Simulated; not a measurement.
# InRh (Pm-3m): further runs

One crystal, InRh, is run at these levels: PBEsol; tasks: single point, equation of state.

All numbers are computed with an electronic-structure code; they aren't measurements. Logs are shortened: lines on timing, memory, paths and dates and some standing lists are left out, and cuts for length are marked.

### Step 1. Starting point

The structure is cubic, space group Pm-3m (No. 221). The conventional cell has a = 3.196 Å, b = 3.196 Å, c = 3.196 Å, α = 90.00°, β = 90.00°, γ = 90.00°. Around In (site symmetry m-3m) lie 8 Rh at 2.77 Å. Rh (site symmetry m-3m) has 8 In at 2.77 Å as nearest neighbours.

### Step 2. Single point, PBEsol, 15.34 Å³/atom (volume scaled by 0.94)

input.yaml reads:

```yaml
crystal:
  lattice:
    - [3.1307572035, 0.0, 0.0]
    - [0.0, 3.1307572035, 0.0]
    - [0.0, 0.0, 3.1307572035]
  atoms:
    - { symbol: In, position: [0.5, 0.5, 0.5] }
    - { symbol: Rh, position: [0.0, 0.0, 0.0] }
kpoints:
  mp_grid: { grid: [8, 8, 8] }
scf:
  occupations: { method: fermi_dirac, width: 0.05 }
hamiltonian:
  xc: pbesol
  pseudopotentials: { kind: all_electron, lapw: { basis_error: 0.001 } }
output:
  forces: true
  stress: true
  eigenvalues: true
```

Potentials or basis: all-electron LAPW, scalar-relativistic.

On the command line:

```
> dft run input.yaml --threads 1 --pin off --max-ram 3072MiB --backend cpu --events-out ev --progress --plain --runs-dir out
```

Standard output:

```text
Warning: RAYON_NUM_THREADS=1 ignored (pool sized by the plan → 1); use --threads N
LAPW: plane waves up to 8.502 Å⁻¹, error target 1.0e-3 eV per atom; small_component_spin mean_spin; Rh in spheres of 1.348 Å, 27 of its electrons in bands, Dirac shells []; In in spheres of 1.364 Å, 21 of its electrons in bands, Dirac shells [] (how accurate: hamiltonian.pseudopotentials.lapw.basis_error, Limitations)
Engine: dft, x86_64-unknown-linux-gnu
Pseudopotentials: kind: all_electron
Pseudopotential: In, LAPW, valence charge 21, lapw/all_electron/scalar/gaussian/In, Koelling and Harmon's equation, gaussian nucleus
Pseudopotential: Rh, LAPW, valence charge 27, lapw/all_electron/scalar/gaussian/Rh, Koelling and Harmon's equation, gaussian nucleus
Functional definition: PBEsol
  exchange = pbesol_x
  correlation = pbesol_c
Crystal: 2 atoms, lattice volume = 30.687 Å³
Basis set: ecut = 275.3789517217354 eV, 305 PW (Γ), exchange–correlation at level 2
Bands: 29, of which v1, the nominal top of the filled ones, is band 24 counted from 1 (23 counted from 0)
Symmetry: 48 space group operations
Space group: Pm-3m (ITA 221), of the structure as read, at distance tolerance 3.1e-5 Å
k-points: 35 of 512
Non-local potential: In, projectors of the file, none
Non-local potential: Rh, projectors of the file, none
Initial density: superposition of atomic densities (chi_scale 0.1, normalization cell, long waves kept (reshape's long-wave potential 0.00 eV rms))
Initial wavefunctions: plane waves of lowest kinetic energy (no species holds an atomic orbital)
Functional: x = pbesol(κ = 0.804, μ = 0.12345679012345678), c = pbesol(β = 0.046)
iter 1 solved again at ethr=2.52e-4 eV; its pass at ethr=1.00e-1 eV (dr2=1.21e-1 eV) is discarded
SCF iter   1: F=—  HF=-290097.835394 eV  |F-HF|=—  |Δ(HF+E_count)|=         —  Δρ=2.33e-2  dr2=1.21e-1  ethr=2.52e-4  ⟨swp⟩=2.9  Hψ=6896  notcnv=0
preconditioner: auto → Kerker (q_TF=auto, 2.940 Å⁻¹)  [metal: Δε(μ)=0.061 eV  Ē_g=14.880 eV  σ=0.050 eV  W_gap=0.29  n_scr=18 (ndim 8)  ℏωp=31.4 eV  f_vac=0.000  D(μ)=1.36/eV (n_scr^D=6)]
SCF iter   2: F=—  HF=-290097.638038 eV  |F-HF|=—  |Δ(HF+E_count)|=   1.97e-1  Δρ=1.80e-2  dr2=1.87e-1  ethr=2.52e-4  ⟨swp⟩=2.0  Hψ=3080  notcnv=0
SCF iter   3: F=—  HF=-290097.568047 eV  |F-HF|=—  |Δ(HF+E_count)|=   7.00e-2  Δρ=1.07e-2  dr2=4.34e-2  ethr=2.52e-4  ⟨swp⟩=2.0  Hψ=3054  notcnv=0
SCF iter   4: F=—  HF=-290097.555128 eV  |F-HF|=—  |Δ(HF+E_count)|=   1.29e-2  Δρ=7.52e-3  dr2=3.08e-2  ethr=9.05e-5  ⟨swp⟩=2.0  Hψ=2832  notcnv=0
SCF iter   5: F=—  HF=-290097.546578 eV  |F-HF|=—  |Δ(HF+E_count)|=         —  Δρ=3.15e-3  dr2=5.36e-3  ethr=6.41e-5  ⟨swp⟩=2.0  Hψ=2822  notcnv=0
the basis was enlarged: its passes take 90.7 KiB over the memory plan, 1 of 1 planned eigensolver slots
iter 6 solved again at ethr=2.51e-7 eV; its pass at ethr=1.12e-5 eV (dr2=1.20e-4 eV) is discarded
SCF iter   6: F=—  HF=-290097.545991 eV  |F-HF|=—  |Δ(HF+E_count)|=   5.87e-4  Δρ=5.64e-4  dr2=1.20e-4  ethr=2.51e-7  ⟨swp⟩=2.0  Hψ=4990  notcnv=0
SCF iter   7: F=—  HF=-290097.545991 eV  |F-HF|=—  |Δ(HF+E_count)|=   3.32e-7  Δρ=2.62e-4  dr2=2.47e-5  ethr=2.50e-7  ⟨swp⟩=2.0  Hψ=2915  notcnv=0
SCF iter   8: F=—  HF=-290097.545986 eV  |F-HF|=—  |Δ(HF+E_count)|=   5.67e-6  Δρ=4.48e-5  dr2=6.57e-7  ethr=5.16e-8  ⟨swp⟩=2.0  Hψ=2915  notcnv=0
SCF iter   9: F=-290097.545986 eV  HF=-290097.545986 eV  |F-HF|=2.21e-8  |Δ(HF+E_count)|=   1.04e-8  Δρ=1.51e-5  dr2=6.77e-8  ethr=1.37e-9  ⟨swp⟩=2.0  Hψ=2915  notcnv=0
SCF 1 converged in 9 iterations: F = -290097.545986 eV  dr2 = 6.77e-8
SCF converged after 9 iterations
Free energy (F): -290097.545986 eV
Harris-Foulkes:  -290097.545986 eV  (|F-HF|=2.21e-8)
Internal energy: -290097.535961 eV  (E = F + TS)
E sigma→0 (E₀):  -290097.540973 eV
Entropy (-TS):   -0.010025 eV (-5.012 meV/atom)
Fermi energy:    23.342568 eV
--- Per-component energies (eV) ---
  E_band       = -3142.593366
  E_kinetic    = 303445.738267
  E_xc         = -8000.046005
  E_electrostatic = -585543.228223  (all electrons and nuclei)
  E_smearing   = -0.010025  (= −TS)
  E_closure    = 0.000000  (closes the sum)
  E_atoms      = -290085.623554  (free atoms, spherical and without spin; not in F)
  Σ components = -290097.545986   (vs F -290097.545986, Δ=0.00e0)
  Basis errors (estimates in eV, not in F): energy 2.8e-4 per atom: plane waves 2.4e-4 (1.2e-4 summed), levels above the bands 1.1e-54, relativity 1.9e-8, radial functions 3.6e-5, core shells 3.0e-7; eigenvalues (radial functions only) 2.5e-6; not estimated: angular momenta, meshes, grids; target (lapw.basis_error) 1.0e-3; muffin-tin radii Rh 1.348 Å, In 1.364 Å
--- Forces (eV/Å), atoms counted from 1 ---
  atom   1  In     0.00000000     0.00000000     0.00000000
  atom   2  Rh    -0.00000000    -0.00000000    -0.00000000
  max |Σ_I F_I| component: 3.94e-30 eV/Å
--- Stress (GPa, compression-positive) ---
       11.081983      -0.000000       0.000000
       -0.000000      11.081983       0.000000
        0.000000       0.000000      11.081983
  P = ⅓ Tr σ = 11.0820 GPa (110.820 kbar)
--- Band table (eV; the first three rows and the last of 35) ---
  k-point 0: bands = ["-273.0184", "-273.0184", "-273.0006", "-273.0006", "-273.0006", "-92.0636", "-54.9290", "-50.5933", "-50.5933", "-50.5933", "-22.8709", "-22.8709", "-22.8709", "8.1539", "8.1539", "8.7620", "8.7620", "8.7620", "12.2824", "19.6122", "19.6122", "21.9974", "21.9974", "21.9974", "27.9947", "27.9947", "27.9947", "35.2016", "35.5691"]
  k-point 1: bands = ["-273.0184", "-273.0184", "-273.0006", "-273.0006", "-273.0006", "-92.0635", "-54.9283", "-50.5947", "-50.5931", "-50.5931", "-22.8839", "-22.8700", "-22.8700", "8.1693", "8.2295", "8.7412", "8.7412", "8.7700", "12.5652", "19.6025", "19.6450", "21.6889", "21.6889", "21.9748", "26.6237", "28.6499", "28.6499", "35.2257", "35.2935"]
  k-point 2: bands = ["-273.0184", "-273.0184", "-273.0006", "-273.0006", "-273.0006", "-92.0634", "-54.9267", "-50.5980", "-50.5929", "-50.5929", "-22.9153", "-22.8679", "-22.8679", "8.2067", "8.4108", "8.6916", "8.6916", "8.7893", "13.4052", "19.4633", "19.5784", "21.0865", "21.0865", "21.9203", "24.5368", "30.2915", "30.2915", "34.5009", "35.1199"]
  k-point 34: bands = ["-273.0184", "-273.0184", "-273.0006", "-273.0006", "-273.0006", "-92.0622", "-54.9137", "-50.6021", "-50.6021", "-50.6021", "-22.9417", "-22.9417", "-22.9417", "8.3850", "8.3850", "8.3850", "9.0846", "9.0846", "18.0855", "18.0855", "18.0855", "22.8267", "22.8267", "23.8293", "27.7362", "27.7362", "27.7362", "29.3345", "29.3345"]
```

Run time: 11 s. Hardware: 1 thread of Intel Xeon at 2.70GHz, shared host; peak memory 0.35 GiB.

Results:

- Free energy: -290097.5460 eV
- Pressure: 11.1 GPa
- Band gap on the k mesh: none (metal or under the smearing width)

### Step 3. Single point, PBEsol, 15.67 Å³/atom (volume scaled by 0.96)

input.yaml: that of step 2 with these lines changed.

```diff
@@ -2,5 +2,5 @@
   lattice:
-    - [3.1307572035, 0.0, 0.0]
-    - [0.0, 3.1307572035, 0.0]
-    - [0.0, 0.0, 3.1307572035]
+    - [3.1528055158, 0.0, 0.0]
+    - [0.0, 3.1528055158, 0.0]
+    - [0.0, 0.0, 3.1528055158]
   atoms:
```

Potentials or basis: all-electron LAPW, scalar-relativistic.

On the command line:

```
> dft run input.yaml --threads 1 --pin off --max-ram 3072MiB --backend cpu --events-out ev --progress --plain --runs-dir out
```

Run time: 11 s. Hardware: 1 thread of Intel Xeon at 2.70GHz, shared host; peak memory 0.36 GiB.

The run converged. Its results:

- Free energy: -290097.5816 eV
- Pressure: 6.5 GPa
- Band gap on the k mesh: none (metal or under the smearing width)

### Step 4. Single point, PBEsol, 16.00 Å³/atom (volume scaled by 0.98)

input.yaml: that of step 3 with these lines changed.

```diff
@@ -2,5 +2,5 @@
   lattice:
-    - [3.1528055158, 0.0, 0.0]
-    - [0.0, 3.1528055158, 0.0]
-    - [0.0, 0.0, 3.1528055158]
+    - [3.1745496893, 0.0, 0.0]
+    - [0.0, 3.1745496893, 0.0]
+    - [0.0, 0.0, 3.1745496893]
   atoms:
```

On the command line:

```
> dft run input.yaml --threads 1 --pin off --max-ram 3072MiB --backend cpu --events-out ev --progress --plain --runs-dir out
```

Run time: 16 s. Hardware: 1 thread of Intel Xeon at 2.70GHz, shared host; peak memory 0.36 GiB.

Results (log left out):

* Free energy: -290097.5997 eV
* Pressure: 2.5 GPa
* Band gap on the k mesh: none (metal or under the smearing width)

### Step 5. Single point, PBEsol, 16.32 Å³/atom

input.yaml: that of step 4 with these lines changed.

```diff
@@ -2,5 +2,5 @@
   lattice:
-    - [3.1745496893, 0.0, 0.0]
-    - [0.0, 3.1745496893, 0.0]
-    - [0.0, 0.0, 3.1745496893]
+    - [3.196, 0.0, 0.0]
+    - [0.0, 3.196, 0.0]
+    - [0.0, 0.0, 3.196]
   atoms:
```

On the command line:

```
> dft run input.yaml --threads 1 --pin off --max-ram 3072MiB --backend cpu --events-out ev --progress --plain --runs-dir out
```

It took 11 s on 1 thread of Intel Xeon at 2.70GHz, shared host; peak memory 0.36 GiB.

It converged, with:

```yaml
Free_energy: -290097.6022 eV
Pressure: -1.1 GPa
Band_gap_on_the_k_mesh: none (metal or under the smearing width)
```

### Step 6. Single point, PBEsol, 16.65 Å³/atom (volume scaled by 1.02)

input.yaml: that of step 5 with these lines changed.

```diff
@@ -2,5 +2,5 @@
   lattice:
-    - [3.196, 0.0, 0.0]
-    - [0.0, 3.196, 0.0]
-    - [0.0, 0.0, 3.196]
+    - [3.2171661798, 0.0, 0.0]
+    - [0.0, 3.2171661798, 0.0]
+    - [0.0, 0.0, 3.2171661798]
   atoms:
```

Potentials or basis: all-electron LAPW, scalar-relativistic.

On the command line:

```
> dft run input.yaml --threads 1 --pin off --max-ram 3072MiB --backend cpu --events-out ev --progress --plain --runs-dir out
```

It took 11 s on 1 thread of Intel Xeon at 2.70GHz, shared host; peak memory 0.36 GiB.

Results (log left out):

* Free energy: -290097.5910 eV
* Pressure: -4.3 GPa
* Band gap on the k mesh: none (metal or under the smearing width)

### Step 7. Single point, PBEsol, 16.98 Å³/atom (volume scaled by 1.04)

input.yaml: that of step 6 with these lines changed.

```diff
@@ -2,5 +2,5 @@
   lattice:
-    - [3.2171661798, 0.0, 0.0]
-    - [0.0, 3.2171661798, 0.0]
-    - [0.0, 0.0, 3.2171661798]
+    - [3.2380574546, 0.0, 0.0]
+    - [0.0, 3.2380574546, 0.0]
+    - [0.0, 0.0, 3.2380574546]
   atoms:
```

On the command line:

```
> dft run input.yaml --threads 1 --pin off --max-ram 3072MiB --backend cpu --events-out ev --progress --plain --runs-dir out
```

Run time: 17 s. Hardware: 1 thread of Intel Xeon at 2.70GHz, shared host; peak memory 0.36 GiB.

The run converged. Its results:

- Free energy: -290097.5676 eV
- Pressure: -7.1 GPa
- Band gap on the k mesh: none (metal or under the smearing width)

### Step 8. Single point, PBEsol, 17.30 Å³/atom (volume scaled by 1.06)

input.yaml: that of step 7 with these lines changed.

```diff
@@ -2,5 +2,5 @@
   lattice:
-    - [3.2380574546, 0.0, 0.0]
-    - [0.0, 3.2380574546, 0.0]
-    - [0.0, 0.0, 3.2380574546]
+    - [3.2586825805, 0.0, 0.0]
+    - [0.0, 3.2586825805, 0.0]
+    - [0.0, 0.0, 3.2586825805]
   atoms:
```

On the command line:

```
> dft run input.yaml --threads 1 --pin off --max-ram 3072MiB --backend cpu --events-out ev --progress --plain --runs-dir out
```

Wall time 11 s (1 thread of Intel Xeon at 2.70GHz, shared host); peak memory 0.35 GiB.

Results (log left out):

| Property | Result |
| --- | --- |
| Free energy | -290097.5335 eV |
| Pressure | -9.6 GPa |
| Band gap on the k mesh | none (metal or under the smearing width) |

### Step 9. Equation of state, PBEsol

Potentials or basis: all-electron LAPW, scalar-relativistic.

No new run: the results of the series are fitted here.

Results:

```
Equilibrium volume                      : 16.21 Å³/atom
Bulk modulus                            : 174 GPa
Pressure derivative of the bulk modulus : 5.1
```

Energy against volume, from the lowest point:
| volume (Å³/atom) | energy (meV/atom) |
| --- | --- |
| 15.343 | 28.13 |
| 15.670 | 10.30 |
| 15.996 | 1.27 |
| 16.323 | 0.00 |
| 16.649 | 5.62 |
| 16.976 | 17.31 |
| 17.302 | 34.35 |
